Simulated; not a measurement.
Al: the effect of functional

The system is Al.

```
Al
1.0
     2.84947    0.00000    0.00000
    -1.42473    2.46771    0.00000
     0.00000    0.00000    4.93089
Al
2
Cartesian
  0.0000 1.6451 1.2327
  1.4247 0.8226 3.6982
```

This isn't the form of Al at room conditions, which is fcc.

The cell isn't the ideal one: volume scaled by 1.04.

Alike in all runs:

* Program: an electronic-structure code
* Task: single point
* Potentials or basis: all-electron LAPW, scalar-relativistic
* Basis error allowed: 0.001 eV/atom
* k mesh: 11 × 11 × 6
* Occupations: fermi-dirac, width 0.05 eV
* Spin: no spin polarisation

Question: One run gave: pressure -4.0 GPa. Which functional did it use?
A. PBEsol
B. r2SCAN
C. LDA

Answer: A.

```csv
functional,cutoff,pressure (GPa)
LDA,133 eV (chosen from the basis error),-5.4
PBEsol,132 eV (chosen from the basis error),-4.0
r2SCAN,132 eV (chosen from the basis error),-5.4
```

Wall-clock times with 2 atoms in the input: PBEsol single point, 3.4 s; LDA single point, 3.9 s; r2SCAN single point, 5.1 s. They ran on one thread of Intel Xeon at 2.7 GHz. This isn't a like-for-like benchmark. The hosts were shared with other jobs. The program was a development build.
